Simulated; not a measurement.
The system is HfGeS.

```xyz
6
Lattice="3.6100 0.0000 0.0000 0.0000 3.6100 0.0000 0.0000 0.0000 7.9400" Properties=species:S:1:pos:R:3 pbc="T T T"
Hf    1.8050    0.0000    5.7565
Hf    0.0000    1.8050    2.1835
Ge    1.8050    1.8050    0.0000
Ge    0.0000    0.0000    0.0000
S     1.8050    0.0000    3.0410
S     0.0000    1.8050    4.8990
```

| Item | Value |
| --- | --- |
| Program | unnamed code |
| Task | relaxation of cell and atoms |
| Functional | r2SCAN |
| Potentials or basis | built-in PAW |
| Cutoff | 500 eV (not typed: the program's choice for these potentials) |
| k mesh | 7 × 7 × 4 |
| Occupations | fermi-dirac, width 0.05 eV |
| Spin | no spin polarisation |
| Hubbard terms | Hf d U = 6 eV |

At the start: volume 17.25 Å³/atom.

Problem. Where does the relaxation end?

Solution. It ends after 6 steps and the volume is 18.42 Å³/atom (+6.8 %); space group P4/nmm (No. 129, to 0.05 Å).

The path:
| step | energy change (eV) | largest force (eV/Å) | volume (Å³) |
| --- | --- | --- | --- |
| 1 | 0.0000 | 0.4304 | 103.47 |
| 2 | -0.1092 | 0.2581 | 115.15 |
| 3 | -0.1818 | 0.1218 | 110.93 |
| 4 | -0.1849 | 0.0486 | 110.54 |
| 5 | -0.1852 | 0.0035 | 110.50 |
| 6 | -0.1870 | 0.0035 | 110.50 |

Final structure:
```cif
data_structure
_symmetry_space_group_name_H-M 'P 1'
_symmetry_Int_Tables_number 1
_cell_length_a 3.7040
_cell_length_b 3.7040
_cell_length_c 8.0542
_cell_angle_alpha 90.000
_cell_angle_beta 90.000
_cell_angle_gamma 90.000
_cell_volume 110.50
loop_
_atom_site_label
_atom_site_type_symbol
_atom_site_fract_x
_atom_site_fract_y
_atom_site_fract_z
_atom_site_occupancy
Hf1 Hf 0.50000 0.00000 0.72995 1
Hf2 Hf 0.00000 0.50000 0.27005 1
Ge1 Ge 0.50000 0.50000 0.00000 1
Ge2 Ge 0.00000 0.00000 0.00000 1
S1 S 0.50000 0.00000 0.38084 1
S2 S 0.00000 0.50000 0.61916 1
```

Caveat: the plane-wave basis is chosen anew once the cell has moved, so the energies of steps on either side of that aren't comparable; U without spin polarisation on a metal has little footing; the PAW data sets come from PBE, with cores solved anew for the run's functional, which leaves a small shift of forces and pressure.

The r2SCAN+U cell relaxation behind this (6 atoms in its input) took 2 min of wall time on 2 threads of Arm Neoverse V1, with a peak memory of 0.92 GiB. Launch command: `dft run input.yaml --threads 2 --pin off --max-ram 5632MiB --backend cpu --events-out ev --progress --plain --runs-dir out`. The host was shared with other jobs. The program was a development build.
